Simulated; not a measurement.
## MnPt (P4/mmm)

Method: DFT PBE, scalar-relativistic, plane waves, PAW.

Plane waves to 420 eV, a k mesh through Γ of 14×14×12 on the computed 2-atom cell and Gaussian smearing (0.10 eV); collinear spin from starting moments 4.26 0.47 μB.

The structure is relaxed at this level of theory with its symmetry kept. Whether it is the stable form of this composition wasn't checked.

Symmetry: P4/mmm, No. 123, tetragonal system. The conventional cell has a = 2.936 Å, b = 2.936 Å, c = 3.509 Å, α = 90.00°, β = 90.00°, γ = 90.00°. Around Mn (site symmetry 4/mmm) lie 8 Pt at 2.72 Å and 4 Mn at 2.94 Å. Around Pt (site symmetry 4/mmm) lie 8 Mn at 2.72 Å and 4 Pt at 2.94 Å.

* Volume per atom: 15.13 Å³
* Formation energy from the elements' standard states (uncorrected): -0.314 eV/atom
* Kohn–Sham band gap: none (metal)
* Density of states at the Fermi level: 0.70 states/eV per cell
* Löwdin character within 0.5 eV of the Fermi level: Mn 3d 54 %, Pt 5d 23 %, Mn 4s 8 %, unprojected 10 %
* Bader charges (e): Mn (1 in the cell) 0.90, Pt (1 in the cell) -0.90
* Total moment: 4.41 μB per cell
* Site moments (μB; atoms counted from 1 over the whole cell): Mn (atom 1) 3.88, Pt (atom 2) 0.43

Spin-orbit coupling is left out, which matters for the bands of heavy elements. Only parallel moments were tried here.

Only this magnetic start was tried.

Time and hardware: 3 timed runs behind this took 4.2 to 99 s of wall time each, on 1 to 10 threads of AMD EPYC 7R43 (Zen 3) or Intel Xeon Platinum 8259CL (Skylake/Cascade Lake), where recorded. Launch command of the longest: `dft run input.yaml --threads 1 --pin off --max-ram 2560MiB --backend cpu --events-out ev --progress --plain --runs-dir out`. Some hosts were shared, so the times are rough. The program was a development build.
